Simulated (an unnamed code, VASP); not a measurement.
# Two plane-wave programs on MgSe

```xyz
2
Lattice="0.0000 2.7545 2.7545 2.7545 0.0000 2.7545 2.7545 2.7545 0.0000" Properties=species:S:1:pos:R:3 pbc="T T T"
Mg    0.0000    0.0000    0.0000
Se    2.7545    2.7545    2.7545
```

Alike in both runs: functional PBE; k mesh 8 × 8 × 8; occupations gaussian, width 0.02 eV; no spin polarisation.

The unnamed code relaxed the structure, and its values are those at the end. VASP's run is a single point on that final structure, the one shown.

|  | VASP | unnamed code |
| --- | --- | --- |
| version | VASP 6.6.1 | unnamed code |
| potentials or method | VASP PAW PBE potentials, release 64 (Mg, Se) | scalar-relativistic, plane waves, PAW |
| plane-wave cutoff (eV) | 520 | 420 |
| valence electrons in the cell | 8 | 26 |

|  | VASP | unnamed code | unnamed code less VASP |
| --- | --- | --- | --- |
| gap on the k mesh at the Fermi level (eV) | 1.75 | 1.77 | +0.023 |
| least direct gap on the mesh (eV) | 2.39 | 2.40 | +0.011 |
| pressure (GPa) | -0.1 | 0.0 | +0.12 |

With one functional, cell and mesh, what is left measures potentials, basis and numerics. The two sets of potentials don't hold the same shells in valence.

A k mesh can miss the band edges. PBE gaps usually lie below the measured ones, often by a third to a half.
